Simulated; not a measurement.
## One structure, 3 elements: Al2BN3, Al2GaN3, Al2TlN3

Plane-wave DFT with scalar-relativistic PAW potentials, cutoff 500 eV, Γ-centred meshes chosen by cell and gap, Gaussian smearing with energies taken to zero width. Every cell was relaxed (cell and atoms) in a run of its own, within the symmetry of its start. Functional: r2SCAN.

All members share space group Cm and the same sites; only the element on one set of sites changes (B, Ga, Tl). Members needn't be the stable form of their composition. Energies over the elements, where given, are against the elements' standard states in the same functional (H₂, N₂, O₂ and halogens uncorrected, Hg as a solid). The first member:

Space group Cm (No. 8). a = 10.741 Å, b = 2.945 Å, c = 6.993 Å, α = 90.00°, β = 105.08°, γ = 90.00°
```csv
atom,site,symmetry,x,y,z
Al,2a,m,0.0586,0.0000,0.6160
Al,2a,m,0.1120,0.0000,0.2184
Al,2a,m,0.2797,0.5000,0.5484
Al,2a,m,0.4381,0.0000,0.9002
B,2a,m,0.2280,0.5000,0.9405
B,2a,m,0.3897,0.0000,0.2597
N,2a,m,0.3356,0.5000,0.8245
N,2a,m,0.0049,0.5000,0.1652
N,2a,m,0.1827,0.0000,0.4830
N,2a,m,0.2496,0.0000,0.0871
N,2a,m,0.4020,0.5000,0.4008
N,2a,m,0.0837,0.5000,0.7916
```

| compound | V (Å³/atom) | a (Å) | b (Å) | c (Å) | gap on mesh (eV) | energy over elements (eV/atom) |
| --- | --- | --- | --- | --- | --- | --- |
| Al2BN3 | 8.90 | 10.741 | 2.945 | 6.993 | 4.93 | -1.236 |
| Al2TlN3 | 12.50 | 12.205 | 3.252 | 7.873 | 0.77 | -0.644 |

Q: Predict the member with Ga.

A: V (Å³/atom) 10.73, a (Å) 11.475, b (Å) 3.131, c (Å) 7.413, gap on mesh (eV) 3.89, energy over elements (eV/atom) -1.299. Interpolating linearly in period between B and Tl would give 10.70 Å³/atom (0.3 % too small) and a gap of 2.85 eV, with -0.940 eV/atom over the elements. Over the whole series the volume grows at each step down the group; the gap narrows; binding against the elements is strongest for Ga.

Spin-orbit coupling is left out, which matters for the bands of heavy elements. For Tl, Pb and Bi spin-orbit coupling shifts energies too.

Time and hardware: 8 timed runs behind this took 1.6 s to 6.5 min of wall time each (median 40 s), on 1 to 8 threads of Arm Neoverse V2 or Intel Xeon 6975P-C (Granite Rapids), where recorded. Launch command of the longest: `dft run input.yaml --threads 2 --pin off --max-ram 5120MiB --backend cpu --events-out ev --progress --plain --runs-dir out`. Some hosts were shared, and the program was a development build.
